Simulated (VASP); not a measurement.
SrMg2:

```
CELL_PARAMETERS angstrom
3.71634 0.00000 0.00000
-1.85817 3.21844 0.00000
0.00000 0.00000 16.86461
ATOMIC_POSITIONS crystal
Sr 0.66667 0.33333 0.75000
Sr 0.33333 0.66667 0.25000
Mg 0.33333 0.66667 0.57364
Mg 0.33333 0.66667 0.92636
Mg 0.66667 0.33333 0.07364
Mg 0.66667 0.33333 0.42636
```

The cell comes from a database or a generator and needn't be the stable form of this composition.

| Quantity | Value |
| --- | --- |
| Program | VASP 6.6.1 |
| Task | relaxation of cell and atoms |
| Functional | RPBE |
| Potentials or basis | VASP PAW PBE potentials, release 64 (Sr_sv, Mg) |
| Cutoff | 600 eV |
| k mesh | 8 × 8 × 2 |
| Occupations | fermi-dirac, width 0.05 eV |
| Spin | no spin polarisation |

At the start: pressure 0.6 GPa; volume 33.62 Å³/atom.

Task: Where does the relaxation end?

Result: Over 8 steps the energy falls by 4.2 meV/atom and the volume is 35.30 Å³/atom (+5.0 %); space group P6_3/mmc (No. 194, to 0.05 Å).

Step by step:
```csv
step,energy change (eV),largest force (eV/Å),pressure (GPa),volume (Å³)
1,0.0000,0.0662,0.57,201.71
2,-0.0106,0.0574,0.27,205.26
3,-0.0149,0.0482,-0.09,209.79
4,-0.0180,0.0411,-0.08,210.12
5,-0.0239,0.0224,-0.03,211.08
6,-0.0206,0.0212,0.06,212.81
7,-0.0253,0.0117,-0.01,211.62
8,-0.0255,0.0064,0.00,211.83
```

Final structure:
```
Sr Mg
1.0
     3.84131    0.00000    0.00000
    -1.92066    3.32668    0.00000
     0.00000    0.00000   16.57651
Sr Mg
2 4
Cartesian
  1.9207 1.1089 12.4324
  0.0000 2.2178 4.1441
  0.0000 2.2178 9.4775
  0.0000 2.2178 15.3873
  1.9207 1.1089 1.1892
  1.9207 1.1089 7.0990
```

Caveat: the PAW data sets were made with another functional, which shifts forces and pressure a little.

Time and hardware: the RPBE cell relaxation behind this (6 atoms in its input) took 7.5 min of wall time on one MPI rank of Intel Xeon Platinum 8488C (Sapphire Rapids). The command was `mpirun -np 1 vasp_std > vasp.out`. The host was shared with other jobs.
